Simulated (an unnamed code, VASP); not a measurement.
## One calculation of InAs, two programs

```xyz
4
Lattice="4.3114 0.0000 0.0000 -2.1557 3.7338 0.0000 0.0000 0.0000 7.0888" Properties=species:S:1:pos:R:3 pbc="T T T"
In    0.0000    2.4892    0.0042
In    2.1557    1.2446    3.5486
As    0.0000    2.4892    2.6577
As    2.1557    1.2446    6.2021
```

Measurements of this composition are mostly on another form, of space group No. 216.

Alike in both runs: task single point; functional PBE; k mesh 7 × 7 × 4; occupations gaussian, width 0.018 eV; no spin polarisation.

|  | VASP | unnamed code |
| --- | --- | --- |
| version | VASP 6.6.1 | unnamed code |
| potentials or method | VASP PAW PBE potentials, release 64 (In_d, As) | unnamed-code PAW |
| plane-wave cutoff (eV) | 520 | 420 |
| valence electrons in the cell | 36 | 56 |

```tsv
	VASP	unnamed code	unnamed code less VASP
gap on the k mesh at the Fermi level (eV)	none	none	-
pressure (GPa)	2.0	2.0	-0.06
rms of the force components (eV/Å)	0.006	0.006	0.0000
```

Atom by atom the forces differ by 0.000 eV/Å (rms over components). A gap of «none» marks a metal or a gap that the smearing closes. The two sets of potentials don't hold the same shells in valence.

Caveats: this crystal is a semiconductor, whose small gap the functional closes, so the metal is an error of the method.

Time and hardware:

|  | VASP | unnamed code |
| --- | --- | --- |
| wall time | not given | 4.8 s |
| run on | 1 core | 2 threads |
| processor | Intel Xeon Platinum 8259CL (Skylake/Cascade Lake) | Arm Neoverse V1 |
| launch command | `mpirun -np 1 vasp_std > vasp.out` | `dft run input.yaml --threads 2 --pin off --max-ram 5632MiB --backend cpu --events-out ev --progress --plain --runs-dir out` |

Each run was timed once on a shared host, so it is rough. A time includes anything else that the run computed. The unnamed code was a development build.
